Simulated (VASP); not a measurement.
Write the native input for VASP 6.6.1 that does the following.

```yaml
Task: single point
Functional: PBE
Potentials_or_basis: VASP PAW PBE potentials, release 64 (Ga_d, As)
Cutoff: 520 eV
k_mesh: 12 × 12 × 6
Occupations: gaussian, width 0.02 eV
Spin: no spin polarisation
Dipole_correction: no
Further_INCAR_settings: ALGO = Fast; EDIFF = 1e-06; NBANDS = 26
```

The structure of GaAs lies in POSCAR:

```
GaAs
1.0
    3.9884637499      0.0000000000      0.0000000000
   -1.9942318749      3.4541109295      0.0000000000
    0.0000000000      0.0000000000      6.7108214209
Ga As
2 2
Direct
    0.3333333333      0.6666666667      1.0013240699
    0.6666666667      0.3333333333      0.5013240699
    0.3333333333      0.6666666667      0.3726759301
    0.6666666667      0.3333333333      0.8726759301
```

Measurements of this composition are mostly on another form, of space group No. 216.

The input as run:

INCAR

```
PREC = Accurate
ENCUT = 520
EDIFF = 1E-6
ISMEAR = 0
SIGMA = 0.02
LREAL = F
LASPH = T
NELM = 100
ALGO = Fast
ISIF = 2
LWAVE = F
LCHARG = T
GGA = PE
LELF = T
LVHAR = T
NBANDS = 26
```

KPOINTS

```
regular mesh
0
Gamma
  12 12 6
```

Potentials or basis: VASP PAW PBE potentials, release 64 (Ga_d, As).

Command:

```sh
$ cat potpaw_PBE.64/Ga_d/POTCAR potpaw_PBE.64/As/POTCAR > POTCAR
$ mpirun -np 1 vasp_std > vasp.out
```

Results of the run:

| Item | Value |
| --- | --- |
| Pressure | 1.8 GPa |
| Band gap on the k mesh | 0.27 eV, direct |

Run time: 2.9 min on 1 thread of Intel(R) Xeon(R) Platinum 8559C (Emerald Rapids) (shared host), peak memory 0.31 GiB.
